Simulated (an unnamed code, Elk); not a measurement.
## Convergence of GaNi

```xyz
2
Lattice="2.8776 0.0000 0.0000 0.0000 2.8776 0.0000 0.0000 0.0000 2.8776" Properties=species:S:1:pos:R:3 pbc="T T T"
Ga    0.0000    0.0000    0.0000
Ni    1.4388    1.4388    1.4388
```

Atom numbers follow the list: Ga1, Ni2.

The cell is the one relaxed in the Materials Project (mp-1941), not relaxed further here; entries there can be hypothetical.

Spin polarisation is left out, and whether a magnetic state lies lower isn't shown here.

Sphere radii of the base run: Ga 2.16, Ni 2.16 bohr.

All numbers below come from Elk 11.2.3 with local patches, DFT, PBE, all-electron APW+lo, Dirac cores, scalar-relativistic bands.

Sampling and basis: a Γ-centred 10×10×10 k mesh, Fermi–Dirac smearing of 0.0816 eV, R·Kmax = 8 on the mean sphere radius, lmax = 10, no spin polarisation; the unnamed code's LAPW agrees with Elk's plain run of this crystal in finding no gap (where the two part, Elk's levels and gaps are left out). One setting is then changed at a time.

| relativity and nucleus | free energy less the base's (meV/atom) | Ga1 1s below the Fermi level (eV) | charge in the sphere of Ga1 (e) | loops | basis size at Γ |
| --- | --- | --- | --- | --- | --- |
| as above (base) | 0.0 | ? | 29.250 | 19 | 188 |
| speed of light scaled by 2 | ? | 10120.49 | 29.232 | 19 | 188 |
| speed of light scaled by 1.5 | 244601 | 10146.65 | 29.236 | 19 | 188 |

(1) Fill in "Ga1 1s below the Fermi level (eV)" for the row "as above (base)".

(2) Give the missing entry: row "speed of light scaled by 2", column "free energy less the base's (meV/atom)".

Results:

(1) 10222.85.

(2) 328722.

Wall times with 2 atoms in the input: unnamed code, 47 s, on one thread of Arm Neoverse N1 or Arm Neoverse V1 (where recorded). The times give a sense of scale. Some hosts were shared, so the times are rough. The unnamed code was a development build.
